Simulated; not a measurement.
# MoW: straining the crystal, a shear that moves c along a

Aim: apply a shear that moves c along a to MoW from -4.5 to +4.5 %, where the cell is held and the atoms relax, and follow energy, stress and any gap.

Program: an electronic-structure code. Level of theory: DFT PBEsol, scalar-relativistic, plane waves, PAW. These are calculated values, not measurements.

2 further runs of the same task are left out: 2 set aside as unsound or not needed.

**1. The system as given**

It takes space group Cmmm (No. 65, orthorhombic). Conventional cell: a = 3.142 Å, b = 4.444 Å, c = 4.444 Å, α = 90.00°, β = 90.00°, γ = 90.00°. Around Mo (site symmetry mmm) lie 4 Mo at 2.72 Å and 4 W at 2.72 Å. W (site symmetry mmm) has 4 W at 2.72 Å and 4 Mo at 2.72 Å as nearest neighbours.

Coordinates:

```
Mo W
1.0
     3.14245    0.00000    0.00000
     0.00000    4.44355    0.00000
     0.00000    0.00000    4.44438
Mo W
2 2
Direct
  0.00000 0.00000 0.00000
  0.50000 0.50000 0.00000
  0.50000 0.00000 0.50000
  0.00000 0.50000 0.50000
```

It goes back to an entry of the Materials Project, which need not be the stable form.

The unstrained cell comes from an earlier run at this level (4 atoms, E(σ→0) -30308.0808 eV, gap none (metal)).

**2. The cell strained by -1.5 %**

input.yaml reads:

```yaml
crystal:
  lattice:
    - [3.1424517223, 0.0, 0.0]
    - [0.0, 4.4435453141, 0.0]
    - [-0.066665718, 0.0, 4.4443812032]
  atoms:
    - { symbol: Mo, position: [0.0, 0.0, 0.0] }
    - { symbol: Mo, position: [0.5, 0.5, 0.0] }
    - { symbol: W, position: [0.5, 0.0, 0.5] }
    - { symbol: W, position: [0.0, 0.5, 0.5] }
basis:
  ecutwfc: 420
kpoints:
  mp_grid: { grid: [14, 10, 10] }
hamiltonian:
  xc: pbesol
scf:
  occupations: { method: gaussian, width: 0.1 }
output:
  forces: true
  stress: true
  eigenvalues: true
```

Run with:

```
$ dft run input.yaml --threads 1 --pin off --max-ram 1331MiB --backend cpu --events-out ev --progress --plain --runs-dir out
```

What it wrote (excerpt; [...] marks lines left out):

```text
Warning: RAYON_NUM_THREADS=1 ignored (pool sized by the plan → 1); use --threads N
[...]
Pseudopotentials: kind: paw
Pseudopotential: Mo, paw, valence charge 14, recommended cutoff 420 eV (normal), Mo.paw
Pseudopotential: W, paw, valence charge 14, recommended cutoff 420 eV (normal), W.paw
Functional definition: PBEsol
[...]
Crystal: 4 atoms, lattice volume = 62.060 Å³
Basis set: ecut = 420 eV, 1227 PW (Γ), exchange–correlation on 48×60×60 points (8 copies of the dense FFT grid, shifted against one another)
Bands: 34, of which v1, the nominal top of the filled ones, is band 28 counted from 1 (27 counted from 0)
Symmetry: 8 space group operations
Space group: C2/m (ITA 12), of the structure as read, at distance tolerance 4.0e-5 Å
k-points: 432 of 1400
[...]
SCF iter   1: F=—  HF=-30308.087826 eV  |F-HF|=—  |Δ(HF+E_count)|=         —  Δρ=6.58e-3  dr2=6.15e-2  ethr=1.77e-3  ⟨swp⟩=4.9  Hψ=57178  notcnv=0
[...]
SCF iter   6: F=-30308.079958 eV  HF=-30308.079958 eV  |F-HF|=3.49e-10  |Δ(HF+E_count)|=   2.83e-8  Δρ=2.10e-6  dr2=1.61e-9  ethr=1.79e-10  ⟨swp⟩=7.3  Hψ=52418  notcnv=0
[...]
SCF converged after 6 iterations
Free energy (F): -30308.079958 eV
[...]
E sigma→0 (E₀):  -30308.074909 eV
Entropy (-TS):   -0.010099 eV (-2.525 meV/atom)
Fermi energy:    22.101266 eV
[...]
--- Forces (eV/Å), atoms counted from 1 ---
  atom   1  Mo     0.00000000     0.00000000     0.00000000
  atom   2  Mo     0.00000000     0.00000000     0.00000000
  atom   3  W      0.00000000     0.00000000     0.00000000
  atom   4  W      0.00000000     0.00000000     0.00000000
[...]
--- Stress (GPa, compression-positive) ---
       -0.119965       0.000000       1.991966
        0.000000       0.219133       0.000000
        1.991966       0.000000      -0.008631
  P = ⅓ Tr σ = 0.0302 GPa (0.302 kbar)
--- Band table (eV; the first three rows and the last of 432) ---
[...]
```

Run time: 17 s. Hardware: 1 thread of an x86-64 CPU, shared host; peak memory 0.86 GiB.

The cell is held at each strain. Atoms start from the nearest strain of the same sign that is done. Symmetry fixes all atoms here, so a single point is enough.

**3. At +1.5 %**

input.yaml, as its differences from that of step 2:

```diff
@@ -4,3 +4,3 @@
     - [0.0, 4.4435453141, 0.0]
-    - [-0.066665718, 0.0, 4.4443812032]
+    - [0.066665718, 0.0, 4.4443812032]
   atoms:
```

Run with:

```
$ dft run input.yaml --threads 1 --pin off --max-ram 1331MiB --backend cpu --events-out ev --progress --plain --runs-dir out
```

What it wrote (excerpt; [...] marks lines left out):

```text
Warning: RAYON_NUM_THREADS=1 ignored (pool sized by the plan → 1); use --threads N
[...]
[... 4 set-up lines as earlier in the session ...]
[...]
Crystal: 4 atoms, lattice volume = 62.060 Å³
Basis set: ecut = 420 eV, 1227 PW (Γ), exchange–correlation on 48×60×60 points (8 copies of the dense FFT grid, shifted against one another)
Bands: 34, of which v1, the nominal top of the filled ones, is band 28 counted from 1 (27 counted from 0)
[... 2 set-up lines as earlier in the session ...]
k-points: 432 of 1400
[...]
SCF iter   1: F=—  HF=-30308.087817 eV  |F-HF|=—  |Δ(HF+E_count)|=         —  Δρ=6.58e-3  dr2=6.15e-2  ethr=1.77e-3  ⟨swp⟩=4.9  Hψ=57208  notcnv=0
[...]
the search or the solves at the SCF's close seem to have found levels that the self-consistency loop had missed (the run counts 1). By its estimate they hold under 1e-12 electrons; where the run keeps them, the occupations were computed again with them
[...]
SCF converged after 6 iterations
Free energy (F): -30308.079958 eV
[...]
E sigma→0 (E₀):  -30308.074909 eV
Entropy (-TS):   -0.010099 eV (-2.525 meV/atom)
Fermi energy:    22.101266 eV
[...]
--- Forces (eV/Å), atoms counted from 1 ---
  atom   1  Mo     0.00000000    -0.00000000     0.00000000
  atom   2  Mo     0.00000000    -0.00000000     0.00000000
  atom   3  W     -0.00000000     0.00000000    -0.00000000
  atom   4  W     -0.00000000     0.00000000    -0.00000000
[...]
--- Stress (GPa, compression-positive) ---
       -0.119966       0.000000      -1.991967
        0.000000       0.219132       0.000000
       -1.991967       0.000000      -0.008633
  P = ⅓ Tr σ = 0.0302 GPa (0.302 kbar)
--- Band table (eV; the first three rows and the last of 432) ---
[...]
```

Run time: 23 s. Hardware: 1 thread of an x86-64 CPU, shared host; peak memory 0.83 GiB.

**4. At -3.0 %**

input.yaml, as its differences from that of step 3:

```diff
@@ -4,3 +4,3 @@
     - [0.0, 4.4435453141, 0.0]
-    - [0.066665718, 0.0, 4.4443812032]
+    - [-0.1333314361, 0.0, 4.4443812032]
   atoms:
```

Run with:

```
$ dft run input.yaml --threads 1 --pin off --max-ram 1331MiB --backend cpu --events-out ev --progress --plain --runs-dir out
```

What it wrote (excerpt; [...] marks lines left out):

```text
Warning: RAYON_NUM_THREADS=1 ignored (pool sized by the plan → 1); use --threads N
[...]
[... 4 set-up lines as earlier in the session ...]
[...]
Crystal: 4 atoms, lattice volume = 62.060 Å³
Basis set: ecut = 420 eV, 1217 PW (Γ), exchange–correlation on 48×60×60 points (8 copies of the dense FFT grid, shifted against one another)
Bands: 34, of which v1, the nominal top of the filled ones, is band 28 counted from 1 (27 counted from 0)
[... 2 set-up lines as earlier in the session ...]
k-points: 432 of 1400
[...]
SCF iter   1: F=—  HF=-30308.070725 eV  |F-HF|=—  |Δ(HF+E_count)|=         —  Δρ=6.63e-3  dr2=6.23e-2  ethr=1.77e-3  ⟨swp⟩=4.9  Hψ=57220  notcnv=0
[...]
the search or the solves at the SCF's close seem to have found levels that the self-consistency loop had missed (the run counts 1). By its estimate they hold under 1e-12 electrons; where the run keeps them, the occupations were computed again with them
[...]
SCF converged after 6 iterations
Free energy (F): -30308.062695 eV
[...]
E sigma→0 (E₀):  -30308.057235 eV
Entropy (-TS):   -0.010921 eV (-2.730 meV/atom)
Fermi energy:    22.102364 eV
[...]
--- Forces (eV/Å), atoms counted from 1 ---
  atom   1  Mo    -0.00000000     0.00000000    -0.00000000
  atom   2  Mo    -0.00000000    -0.00000000    -0.00000000
  atom   3  W      0.00000000     0.00000000     0.00000000
  atom   4  W      0.00000000     0.00000000     0.00000000
[...]
--- Stress (GPa, compression-positive) ---
       -0.040212       0.000000       3.933943
        0.000000       0.204852       0.000000
        3.933943       0.000000       0.293558
  P = ⅓ Tr σ = 0.1527 GPa (1.527 kbar)
--- Band table (eV; the first three rows and the last of 432) ---
[...]
```

It took 23 s on 1 thread of an x86-64 CPU, shared host; peak memory 0.83 GiB.

**5. Strain +3.0 %**

input.yaml, as its differences from that of step 4:

```diff
@@ -4,3 +4,3 @@
     - [0.0, 4.4435453141, 0.0]
-    - [-0.1333314361, 0.0, 4.4443812032]
+    - [0.1333314361, 0.0, 4.4443812032]
   atoms:
```

Run with:

```
$ dft run input.yaml --threads 1 --pin off --max-ram 1331MiB --backend cpu --events-out ev --progress --plain --runs-dir out
```

What it wrote (excerpt; [...] marks lines left out):

```text
Warning: RAYON_NUM_THREADS=1 ignored (pool sized by the plan → 1); use --threads N
[...]
[... 4 set-up lines as earlier in the session ...]
[...]
Crystal: 4 atoms, lattice volume = 62.060 Å³
Basis set: ecut = 420 eV, 1217 PW (Γ), exchange–correlation on 48×60×60 points (8 copies of the dense FFT grid, shifted against one another)
Bands: 34, of which v1, the nominal top of the filled ones, is band 28 counted from 1 (27 counted from 0)
[... 2 set-up lines as earlier in the session ...]
k-points: 432 of 1400
[...]
SCF iter   1: F=—  HF=-30308.070723 eV  |F-HF|=—  |Δ(HF+E_count)|=         —  Δρ=6.63e-3  dr2=6.23e-2  ethr=1.77e-3  ⟨swp⟩=4.9  Hψ=57219  notcnv=0
[...]
SCF iter   6: F=-30308.062695 eV  HF=-30308.062695 eV  |F-HF|=3.49e-10  |Δ(HF+E_count)|=   2.74e-8  Δρ=2.09e-6  dr2=1.62e-9  ethr=1.79e-10  ⟨swp⟩=7.3  Hψ=52356  notcnv=0
[...]
SCF converged after 6 iterations
Free energy (F): -30308.062695 eV
[...]
E sigma→0 (E₀):  -30308.057235 eV
Entropy (-TS):   -0.010921 eV (-2.730 meV/atom)
Fermi energy:    22.102364 eV
[...]
--- Forces (eV/Å), atoms counted from 1 ---
  atom   1  Mo    -0.00000000     0.00000000     0.00000000
  atom   2  Mo    -0.00000000     0.00000000     0.00000000
  atom   3  W      0.00000000     0.00000000     0.00000000
  atom   4  W      0.00000000     0.00000000    -0.00000000
[...]
--- Stress (GPa, compression-positive) ---
       -0.040211       0.000000      -3.933943
        0.000000       0.204851       0.000000
       -3.933943       0.000000       0.293558
  P = ⅓ Tr σ = 0.1527 GPa (1.527 kbar)
--- Band table (eV; the first three rows and the last of 432) ---
[...]
```

Wall time 18 s (1 thread of an x86-64 CPU, shared host); peak memory 0.85 GiB.

**6. At -4.5 %**

input.yaml, as its differences from that of step 5:

```diff
@@ -4,3 +4,3 @@
     - [0.0, 4.4435453141, 0.0]
-    - [0.1333314361, 0.0, 4.4443812032]
+    - [-0.1999971541, 0.0, 4.4443812032]
   atoms:
```

Run with:

```
$ dft run input.yaml --threads 1 --pin off --max-ram 1331MiB --backend cpu --events-out ev --progress --plain --runs-dir out
```

What it wrote (excerpt; [...] marks lines left out):

```text
Warning: RAYON_NUM_THREADS=1 ignored (pool sized by the plan → 1); use --threads N
[...]
[... 4 set-up lines as earlier in the session ...]
[...]
Crystal: 4 atoms, lattice volume = 62.060 Å³
Basis set: ecut = 420 eV, 1221 PW (Γ), exchange–correlation on 48×60×60 points (8 copies of the dense FFT grid, shifted against one another)
Bands: 34, of which v1, the nominal top of the filled ones, is band 28 counted from 1 (27 counted from 0)
[... 2 set-up lines as earlier in the session ...]
k-points: 432 of 1400
[...]
SCF iter   1: F=—  HF=-30308.042653 eV  |F-HF|=—  |Δ(HF+E_count)|=         —  Δρ=6.69e-3  dr2=6.29e-2  ethr=1.77e-3  ⟨swp⟩=4.9  Hψ=57223  notcnv=0
[...]
the search or the solves at the SCF's close seem to have found levels that the self-consistency loop had missed (the run counts 1). By its estimate they hold under 1e-12 electrons; where the run keeps them, the occupations were computed again with them
[...]
SCF converged after 6 iterations
Free energy (F): -30308.034457 eV
[...]
E sigma→0 (E₀):  -30308.028663 eV
Entropy (-TS):   -0.011588 eV (-2.897 meV/atom)
Fermi energy:    22.105068 eV
[...]
--- Forces (eV/Å), atoms counted from 1 ---
  atom   1  Mo     0.00000000     0.00000000     0.00000000
  atom   2  Mo    -0.00000000     0.00000000     0.00000000
  atom   3  W     -0.00000000     0.00000000     0.00000000
  atom   4  W      0.00000000     0.00000000     0.00000000
[...]
--- Stress (GPa, compression-positive) ---
        0.035920      -0.000000       5.772843
       -0.000000       0.166403      -0.000000
        5.772843      -0.000000       0.776305
  P = ⅓ Tr σ = 0.3262 GPa (3.262 kbar)
--- Band table (eV; the first three rows and the last of 432) ---
[...]
```

It took 23 s on 1 thread of an x86-64 CPU, shared host; peak memory 0.83 GiB.

**7. The cell strained by +4.5 %**

input.yaml, as its differences from that of step 6:

```diff
@@ -4,3 +4,3 @@
     - [0.0, 4.4435453141, 0.0]
-    - [-0.1999971541, 0.0, 4.4443812032]
+    - [0.1999971541, 0.0, 4.4443812032]
   atoms:
```

Run with:

```
$ dft run input.yaml --threads 1 --pin off --max-ram 1331MiB --backend cpu --events-out ev --progress --plain --runs-dir out
```

What it wrote (excerpt; [...] marks lines left out):

```text
Warning: RAYON_NUM_THREADS=1 ignored (pool sized by the plan → 1); use --threads N
[...]
[... 4 set-up lines as earlier in the session ...]
[...]
Crystal: 4 atoms, lattice volume = 62.060 Å³
Basis set: ecut = 420 eV, 1221 PW (Γ), exchange–correlation on 48×60×60 points (8 copies of the dense FFT grid, shifted against one another)
Bands: 34, of which v1, the nominal top of the filled ones, is band 28 counted from 1 (27 counted from 0)
[... 2 set-up lines as earlier in the session ...]
k-points: 432 of 1400
[...]
SCF iter   1: F=—  HF=-30308.042642 eV  |F-HF|=—  |Δ(HF+E_count)|=         —  Δρ=6.69e-3  dr2=6.29e-2  ethr=1.77e-3  ⟨swp⟩=4.9  Hψ=57289  notcnv=0
[...]
the search or the solves at the SCF's close seem to have found levels that the self-consistency loop had missed (the run counts 1). By its estimate they hold under 1e-12 electrons; where the run keeps them, the occupations were computed again with them
[...]
SCF converged after 6 iterations
Free energy (F): -30308.034457 eV
[...]
E sigma→0 (E₀):  -30308.028663 eV
Entropy (-TS):   -0.011588 eV (-2.897 meV/atom)
Fermi energy:    22.105068 eV
[...]
--- Forces (eV/Å), atoms counted from 1 ---
  atom   1  Mo    -0.00000000     0.00000000     0.00000000
  atom   2  Mo    -0.00000000     0.00000000     0.00000000
  atom   3  W     -0.00000000     0.00000000     0.00000000
  atom   4  W      0.00000000     0.00000000    -0.00000000
[...]
--- Stress (GPa, compression-positive) ---
        0.035919      -0.000000      -5.772843
       -0.000000       0.166402       0.000000
       -5.772843       0.000000       0.776304
  P = ⅓ Tr σ = 0.3262 GPa (3.262 kbar)
--- Band table (eV; the first three rows and the last of 432) ---
[...]
```

Run time: 25 s. Hardware: 1 thread of an x86-64 CPU, shared host; peak memory 0.83 GiB.

**8. The series**

```
strain (%)  ΔE (meV/atom)  a (Å)  b (Å)  c (Å)    σxx   σyy    σzz   σyz    σxz   σxy
      -4.5           13.0  3.142  4.444  4.449   0.04  0.17   0.78  0.00   5.77  0.00
      -3.0            5.9  3.142  4.444  4.446  -0.04  0.20   0.29  0.00   3.93  0.00
      -1.5            1.5  3.142  4.444  4.445  -0.12  0.22  -0.01  0.00   1.99  0.00
      +0.0            0.0  3.142  4.444  4.444  -0.16  0.22  -0.11  0.00   0.00  0.00
      +1.5            1.5  3.142  4.444  4.445  -0.12  0.22  -0.01  0.00  -1.99  0.00
      +3.0            5.9  3.142  4.444  4.446  -0.04  0.20   0.29  0.00  -3.93  0.00
      +4.5           13.0  3.142  4.444  4.449   0.04  0.17   0.78  0.00  -5.77  0.00
```

ΔE is over the unstrained cell. Stress in GPa, positive in compression, on the Cartesian axes of the input. 

**9. Results**

```
                               quantity                    value
                    largest energy cost  13.0 meV/atom at +4.5 %
(1/V) d²E/dε² at zero strain, cubic fit                  133 GPa
```

In words: The curvature of the energy, 133 GPa, is the shear constant of this plane and direction. On this cell's mesh the unstrained reference holds a stress of up to 0.22 GPa. Spin-orbit coupling is left out for W.
